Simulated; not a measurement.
# LiBr: the cell at several levels of theory

How does the equilibrium cell of LiBr, database structure depend on the functional? It is relaxed with PBE, r2SCAN, PBEsol, LDA and HSE06.

The runs shown are made with an electronic-structure code. PAW datasets, plane waves, zero pressure. No spin polarisation and no zero-point or thermal motion.

**1. The cell**

Space group P6_3mc (No. 186), hexagonal; a = 4.140 Å, c = 6.693 Å in the conventional setting, 24.84 Å³ an atom. Li has 4 Br at 2.52–2.54 Å; Br has 4 Li at 2.52–2.54 Å.

The structure in full:

Space group P6_3mc (No. 186). a = 4.140 Å, b = 4.140 Å, c = 6.693 Å, α = 90.00°, β = 90.00°, γ = 120.00°
```csv
atom,site,symmetry,x,y,z
Li,2b,3m.,0.6667,0.3333,0.8769
Br,2b,3m.,0.6667,0.3333,0.4981
```

**2. Relaxing with PBE**

input.yaml

```yaml
crystal:
  lattice:
    - [4.1398709784, 0.0, 0.0]
    - [-2.0699354892, 3.5852334357, 0.0]
    - [0.0, 0.0, 6.69329149]
  atoms:
    - { symbol: Li, position: [0.66666667, 0.33333333, 0.87687524] }
    - { symbol: Li, position: [0.33333333, 0.66666667, 0.37687524] }
    - { symbol: Br, position: [0.66666667, 0.33333333, 0.49812276] }
    - { symbol: Br, position: [0.33333333, 0.66666667, 0.99812276] }
kpoints:
  mp_grid: { grid: [6, 6, 4] }
hamiltonian:
  xc: pbe
scf:
  occupations: { method: fermi_dirac, width: 0.02 }
relax:
  f_tol: 0.005
  cell: {}
```

Run with:

```console
> dft run input.yaml --threads 2 --pin off --max-ram 29491MiB --backend cpu --events-out ev --progress --plain --runs-dir out
```

The program printed (excerpt; [...] marks lines left out):

```text
[...]
Pseudopotentials: kind: paw
Pseudopotential: Li, paw, valence charge 3, recommended cutoff 420 eV (normal), Li.paw
Pseudopotential: Br, paw, valence charge 7, recommended cutoff 420 eV (normal), Br.paw
Functional definition: PBE
[...]
Crystal: 4 atoms, lattice volume = 99.345 Å³
Basis set: ecut = 420 eV, 1943 PW (Γ), exchange–correlation on 60×60×90 points (8 copies of the dense FFT grid, shifted against one another)
Bands: 14, of which v1, the nominal top of the filled ones, is band 10 counted from 1 (9 counted from 0)
Symmetry: 12 space group operations
Space group: P63mc (ITA 186), of the structure as read, at distance tolerance 4.6e-5 Å
k-points: 21 of 144 (time reversal used)
[...]
--- Relaxed structure (3 steps of the walk, 3 accepted, 1 SCFs on fresh bases) ---
  F+E_penalty+E_count = -5982.03489844 eV   max|allowed force component| = 2.986e-4 eV/Å   (the final SCF, on the basis selected at the relaxed cell)
  cell:  # Å, volume = 102.5919 Å³
    - [4.189153347122323, -9.11907007559196e-19, -1.5655947883641205e-18]
    - [-2.0945766735611615, 3.6279132189565426, 7.827973941820658e-19]
    - [-2.531234023571674e-18, 1.1875564924361084e-32, 6.750408349456905]
  atoms:
    - { symbol: Li, position: [0.6666666666666666, 0.3333333333333333, 0.8770560266567689] }
    - { symbol: Li, position: [0.3333333333333333, 0.6666666666666666, 0.37705602665676874] }
    - { symbol: Br, position: [0.6666666666666666, 0.3333333333333333, 0.49794197334323137] }
    - { symbol: Br, position: [0.3333333333333333, 0.6666666666666666, 0.9979419733432314] }
```

Wall time 3.5 s (2 threads of AMD EPYC 7R13 (Zen 3), shared host); peak memory 0.52 GiB.

The steps:

| step | energy change (meV/atom) | largest force (eV/Å) | pressure (GPa) | volume (Å³/atom) |
| --- | --- | --- | --- | --- |
| 1 | 0.0 | 0.0037 | 0.68 | 24.836 |
| 2 | -1.6 | 0.0012 | 0.18 | 25.427 |
| 3 | -1.7 | 0.0003 | 0.01 | 25.648 |
| 4 | -1.7 | 0.0003 | 0.01 | 25.648 |

The table lists every geometry solved, with passes on a fresh basis, whose energies don't compare exactly with the rows above.

|  | before | after | change |
| --- | --- | --- | --- |
| a (Å) | 4.140 | 4.189 | +1.19 % |
| c (Å) | 6.693 | 6.750 | +0.85 % |
| volume (Å³/atom) | 24.836 | 25.648 | +3.27 % |
| shortest distance (Å) | 2.524 | 2.553 | +1.12 % |
| space group | P6_3mc | P6_3mc | same |

**3. Relaxation with r2SCAN**

The cell of step 2 is the starting point.

input.yaml

```yaml
crystal:
  lattice:
    - [4.1891533471, 0.0, 0.0]
    - [-2.0945766736, 3.627913219, 0.0]
    - [0.0, 0.0, 6.7504083495]
  atoms:
    - { symbol: Li, position: [0.6666666667, 0.3333333333, 0.8770560267] }
    - { symbol: Li, position: [0.3333333333, 0.6666666667, 0.3770560267] }
    - { symbol: Br, position: [0.6666666667, 0.3333333333, 0.4979419733] }
    - { symbol: Br, position: [0.3333333333, 0.6666666667, 0.9979419733] }
kpoints:
  mp_grid: { grid: [6, 6, 4] }
hamiltonian:
  xc: r2scan
scf:
  occupations: { method: fermi_dirac, width: 0.02 }
relax:
  f_tol: 0.005
  cell: {}
```

Run with:

```console
> dft run input.yaml --threads 2 --pin off --max-ram 29491MiB --backend cpu --events-out ev --progress --plain --runs-dir out
```

The program printed:

```text
Engine: dft, x86_64-unknown-linux-gnu
[... 1 set-up line as earlier in the session ...]
Pseudopotential: Li, paw, valence charge 3, recommended cutoff 500 eV (meta_gga), Li.paw
Pseudopotential: Br, paw, valence charge 7, recommended cutoff 500 eV (meta_gga), Br.paw
Functional definition: r2SCAN
  parameter k0 = 0.174
  parameter k1 = 0.065
  parameter a1 = 4.9479
  exchange = r2scan_x(k0 = k0, k1 = k1, a1 = a1)
  correlation = r2scan_c
Crystal: 4 atoms, lattice volume = 102.592 Å³
Basis set: ecut = 500 eV, 2623 PW (Γ), exchange–correlation on 128×128×200 points (64 copies of the dense FFT grid, shifted against one another)
Bands: 14, of which v1, the nominal top of the filled ones, is band 10 counted from 1 (9 counted from 0)
[... 1 set-up line as earlier in the session ...]
Space group: P63mc (ITA 186), of the structure as read, at distance tolerance 4.7e-5 Å
k-points: 21 of 144 (time reversal used)
Non-local potential: Li, projectors of the file, l = 0: 3, l = 1: 2, l = 2: 1
Non-local potential: Br, projectors of the file, l = 0: 2, l = 1: 2, l = 2: 2
PAW form: soft (Blöchl's): semilocal exchange-correlation on the pseudo side does not see the compensation charge
PAW frozen core: Br, regenerated for the run's functional (the file was generated under x = pbe(κ = 0.804, μ = 0.2195149727645171), c = pbe(β = 0.06672455060314922))
PAW one-centre angular grid: Li, 302 points (default); XC on 327 of its mesh's 2665 points in the sphere
PAW one-centre angular grid: Br, 302 points (default); XC on 160 Gauss nodes
Initial density: superposition of atomic densities (neutral atoms: chi_scale 0, normalization atom), corrected by the library's trained network
Initial wavefunctions: pseudopotential atomic-orbital guess
Functional: x = r2scan, c = r2scan; τ floored in thin density (d = 2e-4 eV/Å³)
SCF iter   1: F=—  HF=-6002.913804 eV  |F-HF|=—  |Δ(HF+E_count)|=         —  Δρ=2.09e-3  dr2=5.02e-3  dr2_τ=5.71e-3  ethr=1.77e-3  ⟨swp⟩=7.7  Hψ=1965  notcnv=0
preconditioner: auto → Resta (q_TF=auto, 2.078 Å⁻¹)  ε∞=2.4  [insulator: Δε(μ)=5.629 eV  Ē_g=12.415 eV  σ=0.020 eV  W_gap=1.00  n_scr=22 (ndim 8)  ℏωp=14.7 eV  f_vac=0.039  D(μ)=0.00/eV (n_scr^D=0)  ε∞_Penn≈2.4]
SCF iter   2: F=—  HF=-6002.951328 eV  |F-HF|=—  |Δ(HF+E_count)|=   3.75e-2  Δρ=1.17e-3  dr2=1.70e-3  dr2_τ=4.51e-5  ethr=2.51e-5  ⟨swp⟩=3.0  Hψ=840  notcnv=0
SCF iter   3: F=—  HF=-6002.951688 eV  |F-HF|=—  |Δ(HF+E_count)|=   3.61e-4  Δρ=1.42e-4  dr2=2.75e-5  dr2_τ=6.99e-6  ethr=8.50e-6  ⟨swp⟩=3.0  Hψ=588  notcnv=0
SCF iter   4: F=—  HF=-6002.951747 eV  |F-HF|=—  |Δ(HF+E_count)|=   5.90e-5  Δρ=4.19e-5  dr2=1.98e-6  dr2_τ=1.99e-7  ethr=1.38e-7  ⟨swp⟩=2.0  Hψ=562  notcnv=0
SCF iter   5: F=—  HF=-6002.951748 eV  |F-HF|=—  |Δ(HF+E_count)|=   7.62e-7  Δρ=9.52e-6  dr2=1.55e-7  dr2_τ=1.61e-8  ethr=9.88e-9  ⟨swp⟩=2.0  Hψ=450  notcnv=0
SCF iter   6: F=-6002.951748 eV  HF=-6002.951748 eV  |F-HF|=1.18e-8  |Δ(HF+E_count)|=   7.10e-8  Δρ=2.76e-6  dr2=9.73e-9  dr2_τ=7.49e-10  ethr=5.00e-10  ⟨swp⟩=4.5  Hψ=978  notcnv=0
SCF 1 converged in 6 iterations: F = -6002.951748 eV  dr2 = 9.73e-9
relax step   1: F+E_penalty+E_count = -6002.95174814 eV  Δ(F+E_penalty+E_count) = +0.000e0 eV  max|allowed force component| = 3.384e-4 eV/Å  Δτ_max = 0.0000 Å  P = -0.486 GPa  Ω = 102.592 Å³  (6 SCF iters, dr2 threshold 1.00e-7 eV, accepted)
Crystal: 4 atoms, lattice volume = 100.695 Å³
Basis set: ecut = 500 eV, 2563 PW (Γ), exchange–correlation on 128×128×200 points (64 copies of the dense FFT grid, shifted against one another)
Initial density: handed on by an earlier stage of this run
Initial wavefunctions: those handed on with the density
iter 1 solved again at ethr=1.64e-6 eV; its pass at ethr=3.10e-3 eV (dr2=3.29e-4 eV) is discarded
SCF iter   1: F=—  HF=-6002.953717 eV  |F-HF|=—  |Δ(HF+E_count)|=         —  Δρ=4.24e-4  dr2=3.30e-4  dr2_τ=7.50e-4  ethr=1.64e-6  ⟨swp⟩=3.0  Hψ=2185  notcnv=0
automatic band count: iteration 1 solves 13 bands in place of 14: the levels show a gap, and the empty bands left out lie too high to hold charge; the band table lists the bands solved (type scf.n_extra_bands for more)
preconditioner: auto → Resta (q_TF=auto, 2.084 Å⁻¹)  ε∞=2.5  [insulator: Δε(μ)=5.631 eV  Ē_g=12.048 eV  σ=0.020 eV  W_gap=1.00  n_scr=22 (ndim 8)  ℏωp=14.8 eV  f_vac=0.033  D(μ)=0.00/eV (n_scr^D=0)  ε∞_Penn≈2.5]
SCF iter   2: F=—  HF=-6002.955570 eV  |F-HF|=—  |Δ(HF+E_count)|=   1.85e-3  Δρ=2.54e-4  dr2=1.30e-4  dr2_τ=1.77e-6  ethr=1.64e-6  ⟨swp⟩=2.0  Hψ=546  notcnv=0
SCF iter   3: F=—  HF=-6002.955563 eV  |F-HF|=—  |Δ(HF+E_count)|=   6.31e-6  Δρ=8.68e-5  dr2=1.03e-5  dr2_τ=1.66e-6  ethr=6.51e-7  ⟨swp⟩=2.0  Hψ=453  notcnv=0
SCF iter   4: F=—  HF=-6002.955570 eV  |F-HF|=—  |Δ(HF+E_count)|=   6.80e-6  Δρ=3.44e-5  dr2=1.42e-6  dr2_τ=8.33e-8  ethr=5.16e-8  ⟨swp⟩=2.0  Hψ=403  notcnv=0
SCF iter   5: F=-6002.955572 eV  HF=-6002.955572 eV  |F-HF|=3.12e-8  |Δ(HF+E_count)|=   1.74e-6  Δρ=8.59e-6  dr2=8.71e-8  dr2_τ=1.61e-8  ethr=2.00e-9  ⟨swp⟩=5.0  Hψ=1105  notcnv=0
SCF 2 converged in 5 iterations: F = -6002.955572 eV  dr2 = 8.71e-8
relax step   2: F+E_penalty+E_count = -6002.95557186 eV  Δ(F+E_penalty+E_count) = -3.824e-3 eV  max|allowed force component| = 1.667e-4 eV/Å  Δτ_max = 0.0006 Å  P = -0.117 GPa  Ω = 100.695 Å³  energy of the carried Pulay correction = +2.059e-4 eV  (5 SCF iters, dr2 threshold 4.00e-7 eV, accepted)
Crystal: 4 atoms, lattice volume = 100.104 Å³
Basis set: ecut = 500 eV, 2551 PW (Γ), exchange–correlation on 128×128×200 points (64 copies of the dense FFT grid, shifted against one another)
iter 1 solved again at ethr=1.61e-7 eV; its pass at ethr=3.10e-3 eV (dr2=3.22e-5 eV) is discarded
SCF iter   1: F=—  HF=-6002.955621 eV  |F-HF|=—  |Δ(HF+E_count)|=         —  Δρ=1.35e-4  dr2=3.35e-5  dr2_τ=7.53e-5  ethr=1.61e-7  ⟨swp⟩=3.7  Hψ=2111  notcnv=0
automatic band count: iteration 1 solves 13 bands in place of 14: the levels show a gap, and the empty bands left out lie too high to hold charge; the band table lists the bands solved (type scf.n_extra_bands for more)
preconditioner: auto → Resta (q_TF=auto, 2.086 Å⁻¹)  ε∞=2.5  [insulator: Δε(μ)=5.642 eV  Ē_g=12.057 eV  σ=0.020 eV  W_gap=1.00  n_scr=22 (ndim 8)  ℏωp=14.8 eV  f_vac=0.034  D(μ)=0.00/eV (n_scr^D=0)  ε∞_Penn≈2.5]
SCF iter   2: F=—  HF=-6002.955848 eV  |F-HF|=—  |Δ(HF+E_count)|=   2.27e-4  Δρ=8.16e-5  dr2=1.34e-5  dr2_τ=1.77e-7  ethr=1.61e-7  ⟨swp⟩=2.0  Hψ=546  notcnv=0
SCF iter   3: F=—  HF=-6002.955847 eV  |F-HF|=—  |Δ(HF+E_count)|=   6.58e-7  Δρ=2.43e-5  dr2=7.62e-7  dr2_τ=1.14e-7  ethr=6.69e-8  ⟨swp⟩=2.0  Hψ=403  notcnv=0
SCF iter   4: F=—  HF=-6002.955848 eV  |F-HF|=—  |Δ(HF+E_count)|=   9.60e-7  Δρ=8.25e-6  dr2=7.14e-8  dr2_τ=3.57e-9  ethr=3.81e-9  ⟨swp⟩=2.0  Hψ=433  notcnv=0
SCF iter   5: F=-6002.955848 eV  HF=-6002.955848 eV  |F-HF|=2.41e-9  |Δ(HF+E_count)|=   1.54e-7  Δρ=1.68e-6  dr2=3.41e-9  dr2_τ=5.17e-10  ethr=1.94e-10  ⟨swp⟩=5.0  Hψ=1071  notcnv=0
SCF 3 converged in 5 iterations: F = -6002.955848 eV  dr2 = 3.41e-9
relax step   3: F+E_penalty+E_count = -6002.95584826 eV  Δ(F+E_penalty+E_count) = -2.764e-4 eV  max|allowed force component| = 1.650e-4 eV/Å  Δτ_max = 0.0004 Å  P = +0.005 GPa  Ω = 100.104 Å³  energy of the carried Pulay correction = +2.707e-4 eV  (5 SCF iters, dr2 threshold 3.88e-8 eV, accepted)
Initial wavefunctions: pseudopotential atomic-orbital guess (no wavefunctions were taken with the density)
iter 1 solved again at ethr=1.80e-7 eV; its pass at ethr=3.10e-3 eV (dr2=3.59e-5 eV) is discarded
SCF iter   1: F=—  HF=-6002.955591 eV  |F-HF|=—  |Δ(HF+E_count)|=         —  Δρ=1.44e-5  dr2=1.70e-8  dr2_τ=1.24e-7  ethr=1.80e-7  ⟨swp⟩=3.7  Hψ=2840  notcnv=0
eigensolver tolerance schedule: the retry pair's looser diagonalisation over-reported the residual by 2110.04 of it (diagonalisation noise at 0.14 of the residual, at the tolerance the schedule requests for it); recorded, not acted on — ethr = c·dr2/N_el stays at c = 1.0e-1
preconditioner: auto → Resta (q_TF=auto, 2.086 Å⁻¹)  ε∞=2.4  [insulator: Δε(μ)=5.639 eV  Ē_g=12.413 eV  σ=0.020 eV  W_gap=1.00  n_scr=22 (ndim 8)  ℏωp=14.8 eV  f_vac=0.035  D(μ)=0.00/eV (n_scr^D=0)  ε∞_Penn≈2.4]
SCF iter   2: F=—  HF=-6002.955591 eV  |F-HF|=—  |Δ(HF+E_count)|=   2.04e-7  Δρ=7.34e-6  dr2=4.16e-9  dr2_τ=2.37e-8  ethr=8.50e-11  ⟨swp⟩=2.9  Hψ=593  notcnv=0
SCF iter   3: F=—  HF=-6002.955591 eV  |F-HF|=—  |Δ(HF+E_count)|=   6.29e-8  Δρ=5.62e-7  dr2=1.48e-10  dr2_τ=1.15e-10  ethr=2.08e-11  ⟨swp⟩=2.0  Hψ=462  notcnv=0
SCF iter   4: F=-6002.955591 eV  HF=-6002.955591 eV  |F-HF|=2.73e-11  |Δ(HF+E_count)|=  4.07e-10  Δρ=1.52e-7  dr2=1.72e-11  dr2_τ=8.00e-12  ethr=1.00e-12  ⟨swp⟩=5.0  Hψ=1138  notcnv=0
SCF 4 converged in 4 iterations: F = -6002.955591 eV  dr2 = 1.72e-11
relax step   4: F+E_penalty+E_count = -6002.95559094 eV  Δ(F+E_penalty+E_count) = +2.573e-4 eV  max|allowed force component| = 1.607e-4 eV/Å  Δτ_max = 0.0000 Å  P = +0.003 GPa  Ω = 100.104 Å³  stress off target by 4.64e-3 GPa  SCF on the basis re-selected at this cell (its energy is not comparable with the rows above)  (4 SCF iters)
basis re-selected at this cell: Δ(F+E_penalty+E_count) = +2.573e-4 eV, ΔP = -0.001 GPa vs the last step (what re-selecting the basis moved, of the pressure what is left beyond the Pulay correction that the steps carried, after the strain that the cell walked since its last selection, with what the two solves' SCF thresholds leave and, on support functions, any second-order correction that the steps lacked; it is no measure of the basis error at this ecutwfc). This SCF's stress stands 4.64e-3 GPa from its target on what of the cell is left free (relax.cell.stress_tol is 5.00e-2 GPa) and its largest allowed force component is 1.61e-4 eV/Å (relax.f_tol is 5.00e-3 eV/Å): within both
SCF converged after 4 iterations
Free energy (F): -6002.955591 eV
Harris-Foulkes:  -6002.955591 eV  (|F-HF|=2.73e-11)
Internal energy: -6002.955591 eV  (E = F + TS)
E sigma→0 (E₀):  -6002.955591 eV
Fermi energy:    2.645762 eV
--- Per-component energies (eV) ---
  E_band       = -247.359840
  E_kinetic    = 313.237019
  E_local      = -756.232163  (includes V_loc(G=0)·N_el)
  E_nonlocal   = 73.541331
  E_hartree    = 211.495629
  E_xc         = -524.214398
  E_vxc        = -261.498108  (∫ρ·V_xc dr)
  E_paw        = -4583.939076  (= ΣΔE_a)
  E_vpaw       = -53.106342  (= ΣTr[D̂ρ^β])
  E_aug_tail   = -0.000202  (compensation charges beyond the density's cutoff)
  E_vtau       = 13.707372  (kinetic-family band-sum trace: ∫τ·v_τ [+ j·A + Jᵃ·Aᵃ] dr)
  E_ewald      = -736.527344
  E_core_change = -0.316387  (= ΣΔE_core)
  E_smearing   = -0.000000  (= −TS)
  E_closure    = 0.000000  (closes the sum)
  Σ components = -6002.955591   (vs F -6002.955591, Δ=0.00e0)
--- Forces (eV/Å), atoms counted from 1 ---
  atom   1  Li    -0.00000000     0.00000000     0.00023267
  atom   2  Li     0.00000000    -0.00000000     0.00023267
  atom   3  Br     0.00000000    -0.00000000    -0.00008874
  atom   4  Br    -0.00000000     0.00000000    -0.00008874
  max |Σ_I F_I| component: 2.88e-4 eV/Å
--- Stress (GPa, compression-positive) ---
        0.004645       0.000000       0.000000
        0.000000       0.004645       0.000000
        0.000000       0.000000       0.001074
  P = ⅓ Tr σ = 0.0035 GPa (0.035 kbar)
--- Relaxed structure (3 steps of the walk, 3 accepted, 1 SCFs on fresh bases) ---
  F+E_penalty+E_count = -6002.95559094 eV   max|allowed force component| = 1.607e-4 eV/Å   (the final SCF, on the basis selected at the relaxed cell)
  cell:  # Å, volume = 100.1042 Å³
    - [4.1569453501167395, 2.8645520890684562e-11, 2.87239676584301e-35]
    - [-2.0784726750831775, 3.6000202753303707, 3.538938754929402e-35]
    - [4.6285847053584984e-35, 9.257169410716997e-35, 6.6891840701377046]
  atoms:
    - { symbol: Li, position: [0.6666666666666667, 0.33333333333333326, 0.8771944138482886] }
    - { symbol: Li, position: [0.33333333333333326, 0.6666666666666666, 0.37719441384828845] }
    - { symbol: Br, position: [0.6666666666666667, 0.33333333333333326, 0.4978035861517116] }
    - { symbol: Br, position: [0.33333333333333326, 0.6666666666666666, 0.9978035861517116] }
```

It took 9.7 s on 2 threads of AMD EPYC 7R13 (Zen 3), shared host; peak memory 0.68 GiB.

The path of the relaxation:

| step | energy change (meV/atom) | largest force (eV/Å) | pressure (GPa) | volume (Å³/atom) |
| --- | --- | --- | --- | --- |
| 1 | 0.0 | 0.0003 | -0.49 | 25.648 |
| 2 | -1.0 | 0.0002 | -0.12 | 25.174 |
| 3 | -1.0 | 0.0002 | 0.00 | 25.026 |
| 4 | -1.0 | 0.0002 | 0.00 | 25.026 |

Step 4 solves the same cell on a plane-wave basis chosen anew, so the energy can jump there without a move.

The table lists every geometry solved, with passes on a fresh basis, whose energies don't compare exactly with the rows above.

```
                       before   after   change
                a (Å)   4.189   4.157  -0.77 %
                c (Å)   6.750   6.689  -0.91 %
     volume (Å³/atom)  25.648  25.026  -2.42 %
shortest distance (Å)   2.553   2.532  -0.81 %
          space group  P6_3mc  P6_3mc     same
```

[end of part 1 of 4]
